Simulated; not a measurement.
# Ca2Bi: further runs on the relaxed cell

An exercise on one series of results from a longer session: the logs are not shown, and one member is left open.

Program: an electronic-structure code. Level of theory: DFT PBEsol, scalar-relativistic, plane waves, PAW. These are calculated values, not measurements.

## The starting structure

It takes space group I4/mmm (No. 139, tetragonal). The conventional cell has a = 4.783 Å, b = 4.783 Å, c = 16.821 Å, α = 90.00°, β = 90.00°, γ = 90.00°. Ca (site symmetry mmm) has 4 Bi at 3.31 Å and 8 Ca at 3.38 to 3.78 Å in its first shell of neighbours. Around Ca (site symmetry 4mm) lie 5 Bi at 3.19 to 3.44 Å. Around Bi (site symmetry 4mm) lie 9 Ca at 3.19 to 3.44 Å.

Structure file:

```cif
data_structure
_symmetry_space_group_name_H-M 'P 1'
_symmetry_Int_Tables_number 1
_cell_length_a 9.0651
_cell_length_b 9.0651
_cell_length_c 9.0651
_cell_angle_alpha 149.407
_cell_angle_beta 149.407
_cell_angle_gamma 43.812
_cell_volume 192.41
loop_
_atom_site_label
_atom_site_type_symbol
_atom_site_fract_x
_atom_site_fract_y
_atom_site_fract_z
_atom_site_occupancy
Ca1 Ca 0.50000 0.00000 0.50000 1
Ca2 Ca 0.00000 0.50000 0.50000 1
Ca3 Ca 0.32582 0.32582 0.00000 1
Ca4 Ca 0.67418 0.67418 0.00000 1
Bi1 Bi 0.13637 0.13637 0.00000 1
Bi2 Bi 0.86363 0.86363 0.00000 1
```

This cell was relaxed beforehand with the same method: volume 32.07 Å³/atom, gap on the mesh none (metal).

The first run:

input.yaml reads:

```yaml
crystal:
  lattice:
    - [-2.3673348295, 2.3673348295, 8.3256164135]
    - [2.3673348295, -2.3673348295, 8.3256164135]
    - [2.3673348295, 2.3673348295, -8.3256164135]
  atoms:
    - { symbol: Ca, position: [0.5, 0.0, 0.5] }
    - { symbol: Ca, position: [0.0, 0.5, 0.5] }
    - { symbol: Ca, position: [0.325816599, 0.325816599, 0.0] }
    - { symbol: Ca, position: [0.674183401, 0.674183401, 0.0] }
    - { symbol: Bi, position: [0.1363658761, 0.1363658761, 0.0] }
    - { symbol: Bi, position: [0.8636341239, 0.8636341239, 0.0] }
basis:
  ecutwfc: 420
kpoints:
  mp_grid: { grid: [10, 10, 10] }
hamiltonian:
  xc: pbesol
scf:
  occupations: { method: gaussian, width: 0.1 }
output:
  forces: true
  stress: true
  eigenvalues: true
relax:
  adjacent_minimum: "off"
  f_tol: 0.01
  max_steps: 30
  cell: { stress_tol: 0.1, fix: [volume] }
```

Launch:

```console
> dft run input.yaml --threads 1 --pin off --max-ram 2560MiB --backend cpu --events-out ev --progress --plain --runs-dir out
```

Steps of the session up to this table: Point at V/V0 = 0.97; Point at V/V0 = 1.03; Point at V/V0 = 0.94; Volume × 1.06.

One table of the session follows, with a row left open; its other results are not shown here.

It belongs to the step «Equation of state». 

| volume (Å³/atom) | energy above the lowest point (meV/atom) | pressure (GPa) |
| --- | --- | --- |
| 30.144 | 13.5 | 2.32 |
| 31.106 | 3.2 | 1.08 |
| 32.068 | 0.0 | 0.00 |
| 33.030 | ? | ? |
| 33.992 | 10.8 | -1.74 |

**Question.** Estimate the row for volume (Å³/atom) = 33.030.

Worked estimate for «energy above the lowest point (meV/atom)». A straight line through the neighbours (32.068, 0.0) and (33.992, 10.8) gives 0.0 + (10.8 − 0.0) × (33.030 − 32.068) / (33.992 − 32.068) = 5.4; a parabola fitted to 3 rows on both sides gives 2.5.

**Answer.** energy above the lowest point (meV/atom): 2.8; pressure (GPa): -0.93. In «energy above the lowest point (meV/atom)» the line misses by +2.6 and the parabola by -0.3.

Wall-clock times with 6 atoms in the input, where recorded: PBEsol cell relaxation, 2.1 min on one thread of Intel Xeon 6975P-C (Granite Rapids); PBEsol fixed-volume relaxation (4 runs), 3.4 to 3.5 min each on one thread of Arm Neoverse V1. This isn't a like-for-like benchmark. The hosts were shared with other jobs. The program was a development build.
